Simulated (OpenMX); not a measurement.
NbAl3 in OpenMX: convergence with criterion

NbAl3:

```
CELL_PARAMETERS angstrom
-1.91698 1.91698 4.29245
1.91698 -1.91698 4.29245
1.91698 1.91698 -4.29245
ATOMIC_POSITIONS crystal
Nb 0.00842 0.00402 0.01507
Al 0.25324 0.74524 0.49742
Al 0.75345 0.25165 0.49089
Al 0.50707 0.48044 0.99527
```

The cell comes from a database or a generator and needn't be the stable form of this composition.

The cell isn't the ideal one: atoms moved at random, drawn with an rms of 0.05 Å.

* Program: OpenMX 3.8.5
* Task: convergence study
* Functional: LDA
* Potentials or basis: OpenMX 2013 LDA set, Nb7.0-s3p2d1, Al7.0-s2p1d1, grid cutoff 400 Ry
* k mesh: 7 × 7 × 7
* Occupations: fermi-dirac, width 0.05 eV
* Spin: no spin polarisation

These are the settings of the first run; the series varies criterion, with any setting tied to it.

Hardware: 1 thread of Arm Neoverse V2, with other jobs on the host.

| criterion | energy less the tightest run, at zero smearing (meV/atom) | SCF cycles | CPU time (s) | peak memory (GiB) |
| --- | --- | --- | --- | --- |
| 1.0e-3 | -0.18 | 12 | 56 | 0.53 |
| 1.0e-4 | 0.00 | 14 | 59 | 0.53 |
| 1.0e-5 | 0.00 | 14 | 59 | 0.53 |
| 1.0e-6 | 0.00 | 15 | 61 | 0.53 |
| 1.0e-7 | 0.00 | 17 | 65 | 0.53 |
| 1.0e-8 | 0.00 | 18 | 67 | 0.53 |
| 1.0e-9 | 0.00 | 20 | 70 | 0.53 |
| 1.0e-10 | 0.00 | 20 | 71 | 0.53 |

Against the tightest run, the energy stays within 1 meV/atom from 1.0e-3 on. The tightest run that finished is the yardstick and may itself not be fully converged.
